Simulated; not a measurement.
**Cu3N: elastic constants from stress and strain**

```xyz
4
Lattice="3.8140 0.0000 0.0000 0.0000 3.8140 0.0000 0.0000 0.0000 3.8140" Properties=species:S:1:pos:R:3 pbc="T T T"
Cu    1.9070    0.0000    0.0000
Cu    0.0000    1.9070    0.0000
Cu    0.0000    0.0000    1.9070
N     0.0000    0.0000    0.0000
```

Atom numbers follow the list: Cu1, Cu2, Cu3, N4.

The geometry is COD entry 1536894, unchecked; take it as a test cell.

Computed with DFT, PBEsol, all-electron LAPW, scalar-relativistic.

Settings: a Γ-centred 10×10×10 k mesh, Fermi–Dirac smearing of 0.08 eV, basis error target 1 meV/atom, no spin polarisation.

The unstrained cell is at -4.83 GPa. Large strains and very small stresses are left out. Each strain is applied once, with fractional coordinates held (clamped ions), and σ below is the change of stress, positive in tension. One finite strain gives stress–strain coefficients at this pressure with an error of the order of the strain times third-order constants, a few per cent for each per cent of strain.

Problem. Estimate the stiffness probed by this change, and the stress that it gives: equal xy, yz and zx engineering shear strains of -1 %.

Solution. σxy = -0.19 GPa and γxy = 2εxy = -0.0100, so C44 (clamped ions) = σxy/γxy = 19 GPa.

Problem. Estimate the stiffness probed by this change, and the stress that it gives: equal xy, yz and zx engineering shear strains of +1 %.

Solution. σxy = 0.20 GPa and γxy = 2εxy = 0.0100, so C44 (clamped ions) = σxy/γxy = 20 GPa.

Cost: 3 timed runs behind this (inputs of 4 atoms) took 2 to 2.3 min of wall time each, on one thread of Arm Neoverse V1 or Arm Neoverse V2. Launch command: `dft run input.yaml --threads 1 --pin off --max-ram 4096MiB --backend cpu --events-out ev --progress --plain --runs-dir out`. The hosts were shared with other jobs. The program was a development build.
